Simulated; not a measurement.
A plane-wave DFT run (scalar-relativistic PAW potentials unless the input names others): input and command.

```yaml
crystal:
  lattice:
    - [2.7182807111, 0.0, 0.0]
    - [0.0, 2.7182807111, 0.0]
    - [0.0, 0.0, 24.766344172]
  atoms:
    - { symbol: Ir, position: [0.5, 0.5, 0.3432076991] }
    - { symbol: Ir, position: [0.0, 0.0, 0.4208176488] }
    - { symbol: Ir, position: [0.5, 0.5, 0.4989389497] }
    - { symbol: Ir, position: [0.0, 0.0, 0.5725799416] }
    - { symbol: C, position: [0.0, 0.0, 0.6606026221] }
basis:
  ecutwfc: 500
kpoints:
  mp_grid: { grid: [11, 11, 1] }
hamiltonian:
  xc: r2scan
scf:
  occupations: { method: gaussian, width: 0.1 }
  max_iter: [1, 2]
output:
  forces: true
  eigenvalues: true
relax:
  adjacent_minimum: "off"
  f_tol: 0.03
  max_steps: 70
  constraints: [{ sites: [0, 1] }]
efield:
  axis: 3
  dipole_correction: true
  ramp_width: 0.04
```

```bash
dft run input.yaml --threads 2 --pin off --max-ram 5120MiB --backend cpu --events-out ev --progress --plain --runs-dir out
```

Question: Will this input run?

Answer: The program refuses it, because of a value of the wrong type (scf.max_iter: not typed → [1, 2]). Without that key it is accepted.

Abridged log:
```
Error: YAML parse error: error: line 20 column 13: expected string scalar
  --> <input>:20:13
   |
18 | scf:
19 |   occupations: { method: gaussian, width: 0.1 }
20 |   max_iter: [1, 2]
   |             ^ expected string scalar
21 | output:
22 |   forces: true
   |
```